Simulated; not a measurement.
# RuF3: competing structures

All numbers below come from an electronic-structure code, DFT PBE, scalar-relativistic, plane waves, PAW. Settings: cutoff 420 eV, Γ-centred meshes spaced at most about 0.3 Å⁻¹, and about 0.25 Å⁻¹ or finer for metals (2π included), Gaussian smearing. Spin is collinear.

Energies over the elements count from the elements' standard structures at the same level (F₂ as a molecule), with no fitted energy shifts.

Temperature and zero-point effects are left out. Only the structures computed here compete, so a lower one can exist. Weakly bound directions are ill-defined at this level, which has no dispersion term (P-62m, P-6m2), and this can change margins and order among such cells. Another magnetic order may lie lower.

Invented guesses and database cells were relaxed alike, and ends that match in structure, energy and magnetic state were merged. ΔE counts from the first row. Coordination counts F atoms around Ru (those within 1.25 times the shortest such distance or 1.15 times the sum of covalent radii; the shortest distance is added where it is long for a bond). The ends were matched against large subsets of the Crystallography Open Database and the Materials Project, so a missing match doesn't prove that a structure is unreported.

| # | reached from | type and space group | atoms | Å³/atom | coordination | ΔE (meV/atom) | gap on mesh (eV) | moments | in databases |
| --- | --- | --- | --- | --- | --- | --- | --- | --- | --- |
| 1 | a cell as deposited in COD | AlF3, R-3c (No. 167) | 8 | 13.0 | Ru 6 | 0 | 0.00 | parallel, 0.6 μB | COD |
| 2 | random cell | P-62m (No. 189) | 4 | 18.0 | Ru 3 | 396 | 0.00 | parallel, 0.2 μB | no match |
| 3 | random cell | P-6m2 (No. 187) | 4 | 22.4 | Ru 6 | 438 | 0.00 | parallel, 0.6 μB | no match |
| 4 | random cell with space group Fm-3m | Pm-3m (No. 221) | 4 | 10.6 | Ru 12 from 2.5 Å | 962 | 0.00 | parallel, 3.7 μB | no match |
| 5 | random cell | Im-3m (No. 229) | 4 | 11.1 | Ru 6 | 992 | 0.00 | parallel, 2.4 μB | no match |

The lowest: Space group R-3c (No. 167), trigonal, a = 5.091 Å, c = 13.866 Å. Ru is surrounded by 6 F at 2.01 Å; F has 2 Ru at 2.01 Å. Its energy over the elements is −1.57 eV/atom. It is a structure that the Crystallography Open Database (COD) lists.

```yaml
crystal:
  lattice:
    - [2.54572, 1.46977, 4.62216]
    - [-2.54572, 1.46977, 4.62216]
    - [0.00000, -2.93955, 4.62216]
  atoms:
    - { symbol: Ru, position: [0.50000, 0.50000, 0.50000] }
    - { symbol: Ru, position: [0.00000, 0.00000, 0.00000] }
    - { symbol: F, position: [0.60681, 0.89319, 0.25000] }
    - { symbol: F, position: [0.25000, 0.60681, 0.89319] }
    - { symbol: F, position: [0.10681, 0.75000, 0.39319] }
    - { symbol: F, position: [0.75000, 0.39319, 0.10681] }
    - { symbol: F, position: [0.39319, 0.10681, 0.75000] }
    - { symbol: F, position: [0.89319, 0.25000, 0.60681] }
```

The second: Space group P-62m (No. 189), hexagonal, a = 5.534 Å, c = 2.721 Å. Around Ru lie 3 F at 1.82 Å; F has 1 Ru at 1.82 Å. Counting F atoms around Ru, the first has Ru 6 and the second has Ru 3. Cells relaxed within their symmetry can be saddle points. Some structure types and database cells were kept out of the candidates from the start, so a known form may be missing.
